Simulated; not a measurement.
# Cu2O (Cuprite) (Pn-3m): settings compared

Aim: see how the results for Cu2O (Cuprite) move with the level of theory and the settings. Levels: PBE, RPBE. Tasks: projected density of states.

All numbers are computed with an electronic-structure code; they aren't measurements. Logs are shortened: lines on timing, memory, paths and dates and some standing lists are left out, and cuts for length are marked.

**Measured values to compare with.**

“Importance of surface oxygen vacancies for ultrafast hot carrier relaxation and transport in Cu2O”, 2021, arxiv:2103.03167 quotes, for a bulk crystal of Cu2O: band gap 2.17 eV (direct).

The runs below are set against these values where they give the same quantity.

## Step 1: Starting point

The structure is cubic, space group Pn-3m (No. 224). Conventional cell: a = 4.260 Å, b = 4.260 Å, c = 4.260 Å, α = 90.00°, β = 90.00°, γ = 90.00°. Cu (site symmetry -3m) is surrounded by 2 O at 1.84 Å. O (site symmetry -43m) is surrounded by 4 Cu at 1.84 Å.

## Step 2: Projected density of states, PBE

File input.yaml:

```yaml
crystal:
  lattice:
    - [4.26, 0.0, 0.0]
    - [0.0, 4.26, 0.0]
    - [0.0, 0.0, 4.26]
  atoms:
    - { symbol: Cu, position: [0.75, 0.25, 0.75] }
    - { symbol: Cu, position: [0.75, 0.75, 0.25] }
    - { symbol: Cu, position: [0.25, 0.75, 0.75] }
    - { symbol: Cu, position: [0.25, 0.25, 0.25] }
    - { symbol: O, position: [0.5, 0.5, 0.5] }
    - { symbol: O, position: [0.0, 0.0, 0.0] }
hamiltonian:
  xc: pbe
  pseudopotentials: { kind: paw }
kpoints:
  mp_grid: { grid: [6, 6, 6] }
scf:
  occupations: { method: fermi_dirac, width: 0.05 }
  n_extra_bands: 15
output:
  forces: true
  stress: true
  eigenvalues: true
  dos: { projected: true, de: 0.05, nscf_kmesh: { grid: [9, 9, 9] } }
```

Potentials or basis: built-in PAW.

Launch:

```bash
dft run input.yaml --threads 2 --pin off --max-ram 5632MiB --backend cpu --events-out ev --progress --plain --runs-dir out
```

Log:

```text
Warning: RAYON_NUM_THREADS=2 ignored (pool sized by the plan → 2); use --threads N
scf.n_extra_bands = 15 over 44 filled bands (N_el = 88.0): the run solves 59 bands
Engine: dft, x86_64-unknown-linux-gnu
Pseudopotentials: kind: paw
Pseudopotential: Cu, paw, valence charge 19, recommended cutoff 420 eV (normal), Cu.paw
Pseudopotential: O, paw, valence charge 6, recommended cutoff 420 eV (normal), O.paw
Functional definition: PBE
  parameter kappa = 0.804
  parameter beta = 0.06672455060314922
  exchange = pbe_x(kappa = kappa, mu = beta*pi^2/3)
  correlation = pbe_c(beta = beta)
Crystal: 6 atoms, lattice volume = 77.309 Å³
Basis set: ecut = 420 eV, 1503 PW (Γ), exchange–correlation on 60×60×60 points (8 copies of the dense FFT grid, shifted against one another)
Bands: 59, of which v1, the nominal top of the filled ones, is band 44 counted from 1 (43 counted from 0)
Symmetry: 48 space group operations
Space group: Pn-3m (ITA 224), of the structure as read, at distance tolerance 4.3e-5 Å
k-points: 20 of 216
Non-local potential: Cu, projectors of the file, l = 0: 3, l = 1: 2, l = 2: 3, l = 3: 1
Non-local potential: O, projectors of the file, l = 0: 2, l = 1: 2, l = 2: 1
PAW form: soft (Blöchl's): semilocal exchange-correlation on the pseudo side does not see the compensation charge
PAW one-centre angular grid: Cu, 590 points (default); XC on 64 Gauss nodes
PAW one-centre angular grid: O, 110 points (default); XC on 64 Gauss nodes
Initial density: superposition of atomic densities (neutral atoms: chi_scale 0, normalization atom), corrected by the library's trained network
Initial wavefunctions: pseudopotential atomic-orbital guess
Functional: x = pbe(κ = 0.804, μ = 0.2195149727645171), c = pbe(β = 0.06672455060314922)
SCF iter   1: F=—  HF=-27632.969205 eV  |F-HF|=—  |Δ(HF+E_count)|=         —  Δρ=1.54e-3  dr2=1.01e-3  ethr=1.77e-3  ⟨swp⟩=5.4  Hψ=4390  notcnv=0  defer=24
preconditioner: auto → Resta (q_TF=auto, 2.788 Å⁻¹)  ε∞=6.9  [insulator: Δε(μ)=0.536 eV  Ē_g=13.017 eV  σ=0.050 eV  W_gap=0.99  n_scr=26 (ndim 8)  ℏωp=31.6 eV  f_vac=0.023  D(μ)=0.00/eV (n_scr^D=0)  ε∞_Penn≈6.9]
SCF iter   2: F=—  HF=-27632.969836 eV  |F-HF|=—  |Δ(HF+E_count)|=   6.31e-4  Δρ=6.38e-4  dr2=1.81e-4  ethr=1.15e-6  ⟨swp⟩=3.0  Hψ=2189  notcnv=0  defer=88
SCF iter   3: F=—  HF=-27632.970040 eV  |F-HF|=—  |Δ(HF+E_count)|=   2.05e-4  Δρ=7.76e-4  dr2=2.71e-4  ethr=2.05e-7  ⟨swp⟩=2.0  Hψ=1876  notcnv=0  defer=88
SCF iter   4: F=—  HF=-27632.970038 eV  |F-HF|=—  |Δ(HF+E_count)|=   2.41e-6  Δρ=1.42e-4  dr2=1.27e-5  ethr=2.05e-7  ⟨swp⟩=2.0  Hψ=1423  notcnv=0  defer=88
SCF iter   5: F=—  HF=-27632.969877 eV  |F-HF|=—  |Δ(HF+E_count)|=   1.61e-4  Δρ=7.93e-5  dr2=3.51e-6  ethr=1.45e-8  ⟨swp⟩=2.0  Hψ=1532  notcnv=0  defer=88
SCF iter   6: F=—  HF=-27632.969877 eV  |F-HF|=—  |Δ(HF+E_count)|=   4.42e-8  Δρ=2.01e-5  dr2=2.21e-7  ethr=3.99e-9  ⟨swp⟩=2.1  Hψ=1467  notcnv=0  defer=88
SCF iter   7: F=-27632.969877 eV  HF=-27632.969877 eV  |F-HF|=7.41e-9  |Δ(HF+E_count)|=   1.45e-8  Δρ=1.28e-5  dr2=6.18e-8  ethr=1.14e-10  ⟨swp⟩=8.9  Hψ=5284  notcnv=0
SCF 1 converged in 7 iterations: F = -27632.969877 eV  dr2 = 6.18e-8
NSCF: frozen V_eff on 35 k-points
SCF converged after 7 iterations
Free energy (F): -27632.969877 eV
Harris-Foulkes:  -27632.969877 eV  (|F-HF|=7.41e-9)
Internal energy: -27632.969792 eV  (E = F + TS)
E sigma→0 (E₀):  -27632.969834 eV
Entropy (-TS):   -0.000085 eV (-0.014 meV/atom)
Fermi energy:    11.314111 eV
--- Per-component energies (eV) ---
  E_band       = -1830.436010
  E_kinetic    = 1544.912585
  E_local      = -19739.510701  (includes V_loc(G=0)·N_el)
  E_nonlocal   = 1675.962152
  E_hartree    = 8615.978359
  E_xc         = -498.753652
  E_vxc        = -641.148848  (∫ρ·V_xc dr)
  E_paw        = -6981.305450  (= ΣΔE_a)
  E_vpaw       = -1902.648836  (= ΣTr[D̂ρ^β])
  E_aug_tail   = 0.006066  (compensation charges beyond the density's cutoff)
  E_ewald      = -12250.259150
  E_smearing   = -0.000085  (= −TS)
  E_closure    = 0.000000  (closes the sum)
  Σ components = -27632.969877   (vs F -27632.969877, Δ=0.00e0)
--- Forces (eV/Å), atoms counted from 1 ---
  atom   1  Cu     0.00000000    -0.00000000     0.00000000
  atom   2  Cu     0.00000000     0.00000000    -0.00000000
  atom   3  Cu     0.00000000    -0.00000000    -0.00000000
  atom   4  Cu     0.00000000    -0.00000000    -0.00000000
  atom   5  O      0.00000000     0.00000000    -0.00000000
  atom   6  O      0.00000000     0.00000000    -0.00000000
  max |Σ_I F_I| component: 6.94e-18 eV/Å
--- Stress (GPa, compression-positive) ---
        3.218586       0.000000       0.000000
        0.000000       3.218586       0.000000
        0.000000       0.000000       3.218586
  P = ⅓ Tr σ = 3.2186 GPa (32.186 kbar)
--- Band table (eV; the first three rows and the last of 20) ---
  k-point 0: bands = ["-101.0674", "-101.0660", "-101.0660", "-101.0660", "-58.6265", "-58.6123", "-58.6123", "-58.6123", "-58.3877", "-58.3877", "-58.3800", "-58.3800", "-58.3800", "-58.3766", "-58.3766", "-58.3766", "-9.2098", "-8.4590", "3.7048", "3.7048", "3.7048", "6.0991", "6.1481", "6.1481", "6.1481", "7.9757", "7.9757", "8.1042", "8.1042", "8.1042", "8.9877", "8.9877", "9.1012", "9.1012", "9.1012", "9.2415", "9.2415", "9.2415", "9.4442", "9.4442", "9.4442", "10.9989", "10.9989", "10.9989", "11.5329", "12.2115", "12.2115", "18.9105", "18.9105", "18.9105", "20.2743", "20.2743", "20.2743", "21.5032", "23.6585", "23.6585", "23.6585", "23.6935", "23.6935"]
  k-point 1: bands = ["-101.0673", "-101.0661", "-101.0660", "-101.0660", "-58.6256", "-58.6132", "-58.6122", "-58.6122", "-58.3871", "-58.3869", "-58.3805", "-58.3798", "-58.3798", "-58.3774", "-58.3768", "-58.3768", "-9.1587", "-8.5083", "3.7742", "3.8075", "3.8075", "5.5495", "5.8889", "5.8889", "6.5613", "8.0247", "8.1052", "8.1348", "8.2964", "8.2964", "8.9750", "9.0072", "9.0420", "9.1378", "9.1378", "9.1482", "9.2986", "9.2986", "9.3085", "9.4198", "9.4198", "10.1340", "10.9306", "10.9306", "11.7728", "12.6495", "13.1287", "18.4414", "18.7797", "18.7797", "18.9574", "19.6980", "19.6980", "22.5132", "23.4942", "23.8296", "24.4080", "24.4080", "25.3603"]
  k-point 2: bands = ["-101.0671", "-101.0664", "-101.0660", "-101.0660", "-58.6230", "-58.6158", "-58.6122", "-58.6122", "-58.3857", "-58.3849", "-58.3819", "-58.3795", "-58.3795", "-58.3794", "-58.3772", "-58.3772", "-9.0200", "-8.6440", "3.9915", "4.0834", "4.0834", "4.9162", "5.3765", "5.3765", "7.0164", "8.0082", "8.1749", "8.4100", "8.6179", "8.6179", "8.7882", "8.8610", "8.9453", "9.0611", "9.0887", "9.0887", "9.2152", "9.2604", "9.3452", "9.3452", "9.5931", "9.5931", "10.7475", "10.7475", "12.4247", "13.7306", "13.7342", "16.9927", "18.5183", "18.5183", "18.6360", "18.9419", "18.9419", "22.2882", "23.8197", "24.7832", "25.4150", "25.4150", "25.5024"]
  k-point 19: bands = ["-101.0665", "-101.0663", "-101.0663", "-101.0663", "-58.6271", "-58.6121", "-58.6121", "-58.6121", "-58.3869", "-58.3869", "-58.3869", "-58.3770", "-58.3770", "-58.3768", "-58.3768", "-58.3768", "-9.0298", "-8.5369", "3.8013", "3.8013", "3.8013", "5.2657", "5.2657", "5.2657", "7.7611", "7.7611", "7.7611", "8.4758", "8.4758", "8.7109", "8.7109", "8.7109", "9.0563", "9.0563", "9.0563", "9.2537", "9.2537", "9.2537", "9.3905", "9.3905", "10.0134", "10.4303", "10.4303", "10.4303", "13.4227", "13.4227", "13.4227", "15.8722", "15.8722", "15.8722", "18.0571", "18.6625", "24.8680", "24.8680", "25.9409", "25.9409", "25.9409", "27.2237", "27.2237"]
```

dos.tsv:

```text
# E-E_F[eV]	g_bin_mean(E)[states/eV]	N(E)
# format = dft-dos/2
# fermi_ev = 11.320241
# fermi_mp_grid = 9 9 9
# fermi_mp_shift = 0 0 0
# nscf_kmesh_grid = 9 9 9
# nscf_kmesh_shift = 0 0 0
# g_bin_mean(E): the states in a bin one row spacing wide, centred on E, divided by that spacing. States that the method places at a single energy (under output.dos.method: tetrahedron, those of a tetrahedron whose four corners have one energy) are counted whole in the row whose bin holds that energy (on the edge of two bins, in the lower row). The sum of g_bin_mean over a run of rows, times the row spacing, is the number of states from half a spacing under the first of them to half a spacing over the last (a plain sum, not the trapezoid rule).
-112.887623	0.000000e0	0.000000e0
-112.837623	0.000000e0	0.000000e0
-112.787623	0.000000e0	0.000000e0
-112.737623	0.000000e0	0.000000e0
-112.687623	0.000000e0	0.000000e0
-112.637623	0.000000e0	0.000000e0
[... 2582 lines left out ...]
16.512377	0.000000e0	1.180000e2
16.562377	0.000000e0	1.180000e2
```

Wall time 9.6 s (2 threads of Intel Xeon Platinum 8488C (Sapphire Rapids), shared host); peak memory 0.46 GiB.

Results:

* Free energy: -27632.9699 eV
* Pressure: 3.2 GPa
* Band gap on the k mesh: 0.53 eV, direct

States per cell in windows of 1 eV (zero at the valence-band top; states under -8 eV left out):
| from (eV) | total | Cu 3d | O 2p | Cu 4s | O 2s | Cu 3p |
| --- | --- | --- | --- | --- | --- | --- |
| -8.0 | 3.35 | 0.74 | 2.14 | 0.45 | 0.01 | 0.00 |
| -7.0 | 3.80 | 0.87 | 2.58 | 0.27 | 0.05 | 0.01 |
| -6.0 | 4.79 | 0.86 | 3.76 | 0.06 | 0.01 | 0.02 |
| -5.0 | 0.33 | 0.13 | 0.09 | 0.10 | 0.00 | 0.00 |
| -4.0 | 2.71 | 1.99 | 0.03 | 0.67 | 0.01 | 0.00 |
| -3.0 | 15.21 | 14.67 | 0.13 | 0.33 | 0.01 | 0.00 |
| -2.0 | 17.21 | 15.97 | 0.80 | 0.31 | 0.03 | 0.00 |
| -1.0 | 4.59 | 3.19 | 0.76 | 0.56 | 0.02 | 0.00 |
| 0.0 | 0.09 | 0.05 | 0.01 | 0.02 | 0.02 | 0.00 |
| 1.0 | 1.14 | 0.33 | 0.15 | 0.35 | 0.15 | 0.00 |
| 2.0 | 3.05 | 0.49 | 0.44 | 0.88 | 0.17 | 0.00 |
| 3.0 | 1.98 | 0.21 | 0.30 | 0.42 | 0.01 | 0.00 |
| 4.0 | 1.45 | 0.09 | 0.16 | 0.49 | 0.01 | 0.00 |
| 5.0 | 1.62 | 0.06 | 0.14 | 0.54 | 0.01 | 0.00 |
| 6.0 | 1.82 | 0.03 | 0.09 | 0.52 | 0.01 | 0.00 |
| 7.0 | 1.55 | 0.02 | 0.09 | 0.53 | 0.00 | 0.00 |

Caveat: the pressure holds a Pulay correction of +0.4 GPa for the finite cutoff; the density of states is complete only up to the lowest level of the last band computed.

## Step 3: Projected density of states, RPBE

input.yaml: that of step 2 with these lines changed.

```diff
@@ -13,3 +13,3 @@
 hamiltonian:
-  xc: pbe
+  xc: rpbe
   pseudopotentials: { kind: paw }
```

Potentials or basis: built-in PAW.

Launch:

```bash
dft run input.yaml --threads 2 --pin off --max-ram 5632MiB --backend cpu --events-out ev --progress --plain --runs-dir out
```

It took 9.3 s on 2 threads of Intel Xeon Platinum 8488C (Sapphire Rapids), shared host; peak memory 0.46 GiB.

Results (log left out):

* Free energy: -27657.2622 eV
* Pressure: 7.6 GPa
* Band gap on the k mesh: 0.54 eV, direct

Levels at points of the mesh, in eV from the valence-band top:
| k point | band 42 | band 43 | band 44 | band 45 | band 46 | band 47 |
| --- | --- | --- | --- | --- | --- | --- |
| (0.00, 0.00, 0.00) | 0.00 | 0.00 | 0.00 | 0.54 | 1.23 | 1.23 |
| (0.00, 0.00, -0.50) | -1.20 | -0.39 | -0.39 | 2.26 | 2.26 | 4.23 |
| (0.00, -0.50, -0.50) | -1.22 | -0.65 | -0.65 | 1.92 | 1.92 | 3.84 |
| (-0.50, -0.50, -0.50) | -0.57 | -0.57 | -0.57 | 2.44 | 2.44 | 2.44 |

States per cell in windows of 0.5 eV (zero at the valence-band top; states under -8 eV left out):
```tsv
from (eV)	total	Cu 3d	O 2p	Cu 4s	O 2s	Cu 3p
-8.0	0.00	0.00	0.00	0.00	0.00	0.00
-7.5	3.35	0.74	2.14	0.45	0.01	0.00
-7.0	2.29	0.54	1.52	0.19	0.02	0.00
-6.5	1.53	0.33	1.09	0.07	0.02	0.00
-6.0	3.77	0.70	2.94	0.05	0.01	0.01
-5.5	1.00	0.16	0.82	0.01	0.00	0.00
-5.0	0.06	0.01	0.05	0.00	0.00	0.00
-4.5	0.26	0.12	0.03	0.10	0.00	0.00
-4.0	0.70	0.42	0.02	0.25	0.00	0.00
-3.5	2.02	1.58	0.01	0.42	0.00	0.00
-3.0	4.45	4.16	0.04	0.22	0.00	0.00
-2.5	11.00	10.75	0.09	0.10	0.01	0.00
-2.0	12.90	12.50	0.24	0.10	0.02	0.00
-1.5	4.10	3.26	0.56	0.22	0.01	0.00
-1.0	2.73	1.93	0.40	0.36	0.02	0.00
-0.5	1.83	1.25	0.36	0.20	0.00	0.00
0.0	0.01	0.00	0.00	0.00	0.00	0.00
0.5	0.08	0.04	0.00	0.02	0.02	0.00
1.0	0.26	0.11	0.03	0.06	0.05	0.00
1.5	0.87	0.22	0.11	0.28	0.10	0.00
2.0	1.29	0.23	0.16	0.42	0.10	0.00
2.5	1.75	0.26	0.27	0.47	0.07	0.00
3.0	1.12	0.12	0.16	0.20	0.01	0.00
3.5	0.86	0.09	0.14	0.21	0.00	0.00
4.0	0.75	0.05	0.08	0.25	0.01	0.00
4.5	0.67	0.04	0.07	0.23	0.00	0.00
5.0	0.84	0.04	0.09	0.30	0.00	0.00
5.5	0.79	0.02	0.05	0.25	0.01	0.00
6.0	0.89	0.02	0.04	0.25	0.01	0.00
6.5	0.92	0.01	0.04	0.26	0.00	0.00
7.0	0.68	0.01	0.04	0.26	0.00	0.00
7.5	0.85	0.01	0.05	0.27	0.00	0.00
```

Caveat: the pressure holds a Pulay correction of +0.4 GPa for the finite cutoff; the PAW data sets come from PBE, with cores solved anew for the run's functional, which leaves a small shift of forces and pressure; the density of states is complete only up to the lowest level of the last band computed.

## Step 4: How close it comes

Step 2. A measured gap of Cu2O is 2.17 eV (direct; quoted in “Importance of surface oxygen vacancies for ultrafast hot carrier relaxation and transport in Cu2O”, 2021, arxiv:2103.03167); the calculated 0.53 eV misses it by -1.64 eV. So large a miss can be the level of theory's own, or it may mean another phase, state or a wrong row. The value is that of PBE on a finite k mesh, which can miss the band edges, without temperature or zero-point motion. Semilocal functionals fall short of measured gaps as a rule.

Step 3. A measured gap of Cu2O is 2.17 eV (direct; quoted in “Importance of surface oxygen vacancies for ultrafast hot carrier relaxation and transport in Cu2O”, 2021, arxiv:2103.03167); the calculated 0.54 eV misses it by -1.63 eV. So large a miss can be the level of theory's own, or it may mean another phase, state or a wrong row. The value is that of RPBE on a finite k mesh, which can miss the band edges, without temperature or zero-point motion. Semilocal functionals fall short of measured gaps as a rule.
